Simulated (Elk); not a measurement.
**Turning relativity up and down in LaS**

```xyz
2
Lattice="0.0000 2.9270 2.9270 2.9270 0.0000 2.9270 2.9270 2.9270 0.0000" Properties=species:S:1:pos:R:3 pbc="T T T"
La    0.0000    0.0000    0.0000
S     2.9270    2.9270    2.9270
```

The cell is entry 1539531 of the Crystallography Open Database, unrelaxed.

Level of theory: DFT with PBEsol, scalar-relativistic, in Elk 11.2.3 (with local patches); a Γ-centred 9×9×9 k mesh, Fermi–Dirac smearing of 0.054 eV, R·Kmax = 7.5, lmax = 8, sphere radii La 2.94, S 2.31 bohr, no spin polarisation. all-electron APW+lo with Dirac cores.

Spin–orbit coupling is left out of the bands (the Dirac cores keep it), which matters for the heavy atoms. Elk's basis wasn't converged run by run.

The speed of light is multiplied by the factor in the first column at a fixed cell: 100 is the non-relativistic limit, and factors under 1 make relativity stronger than in nature. Core levels are depths below the Fermi level (valence top where gapped); d and s states are counted within 12 eV under the Fermi level.

```csv
c/c0,"N(EF), interpolated DOS (states/eV/atom)",La 4s (eV),La 4p splitting (eV),centre of filled d (eV),filled s in the sphere (e),"sphere electrons − Z, La"
0.9,0.62,265.2,?,-2.90,0.10,-2.067
1,0.66,259.2,17.15,-2.87,0.09,-2.055
1.3,0.79,249.3,9.64,-2.82,0.09,-2.028
100,1.14,?,0.00,-2.78,0.08,-1.975
```

(1) Fill in "La 4s (eV)" for the row "100".

(2) Fill in "La 4p splitting (eV)" for the row "0.9".

(3) One more run gave N(EF), interpolated DOS (states/eV/atom) = 1.06, La 4s (eV) = 238.3, La 4p splitting (eV) = 1.71, centre of filled d (eV) = -2.78, filled s in the sphere (e) = 0.08, sphere electrons − Z, La = -1.985. By which factor was the speed of light scaled?

(4) How does the La 4p splitting scale with c?

Answers

(1) 235.9.

(2) 21.82.

(3) 3. The s level of the table deepens steadily as c falls, which places it among the rows.

(4) From c/c0 = 0.9 to 1.3 it falls from 21.82 to 9.64 eV, a power of c^-2.22. First-order theory gives c^−2; the excess comes from higher orders in (Z/c)², which pull the p1/2 state in.

Time and hardware: 5 timed runs behind this (inputs of 2 atoms) needed 19 to 24 s of wall time each (median 20 s), on one thread of Arm Neoverse V1. Launch command: `OMP_NUM_THREADS=1 elk`. The hosts were shared, so the times are rough.
